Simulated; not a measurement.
# Fe3Ge: the effect of target pressure

Crystal: Fe3Ge.

```
Ge Fe
1.0
     0.00000    2.87559    2.87559
     2.87559    0.00000    2.87559
     2.87559    2.87559    0.00000
Ge Fe
1 3
Direct
  0.00000 0.00000 0.00000
  0.75000 0.75000 0.75000
  0.25000 0.25000 0.25000
  0.50000 0.50000 0.50000
```

The cell comes from a database or a generator and needn't be the stable form of this composition.

Alike in all runs:

| Quantity | Value |
| --- | --- |
| Program | unnamed code |
| Task | relaxation of cell and atoms |
| Functional | PBEsol |
| Potentials or basis | built-in PAW |
| Cutoff | 420 eV (not typed: the program's choice for these potentials) |
| k mesh | 8 × 8 × 8 |
| Occupations | fermi-dirac, width 0.05 eV |
| Spin | collinear spin, ferromagnetic start |
| Starting moments | [0.0, 3.0, 3.0, 3.0] μB |

Each run relaxes the cell or the atoms first.

| target pressure | relaxed volume (Å³/atom) | moment (μB) |
| --- | --- | --- |
| 0 GPa | 11.15 | 5.04 |
| 2 GPa | 11.06 | 5.02 |
| 5 GPa | 10.93 | 4.98 |
| 10 GPa | ? | ? |
| 20 GPa | 10.36 | 4.72 |
| 30 GPa | 10.03 | 4.42 |

Q: What does the run with target pressure 10 GPa give?

A: Relaxed volume 10.72 Å³/atom; moment 4.91 μB.

Worked out: In Murnaghan's law V^(-B') rises as a straight line in P. The other rows fit best with B' = 2.5, V0 = 11.15 Å³/atom and B0 = 248 GPa, which gives 10.73 Å³/atom at 10 GPa, against the run's 10.72. A parabola through the other rows of the moment, of slope -0.016 μB per GPa there, gives 4.92 μB, against the run's 4.91.

Caveats: the plane-wave basis is chosen anew once the cell has moved, so the energies of steps on either side of that aren't comparable; the PAW data sets come from PBE, with cores solved anew for the run's functional, which leaves a small shift of forces and pressure; the volume moved by over 15 % (some runs).

Run times: 6 timed runs behind this (PBEsol cell relaxation; inputs of 4 atoms) took 23 to 26 s of wall time each (median 25 s), on 2 threads of Intel Xeon Platinum 8259CL (Skylake/Cascade Lake). Launch command: `dft run input.yaml --threads 2 --pin off --max-ram 5632MiB --backend cpu --events-out ev --progress --plain --runs-dir out`. The hosts were shared, so the times are rough. The program was a development build.
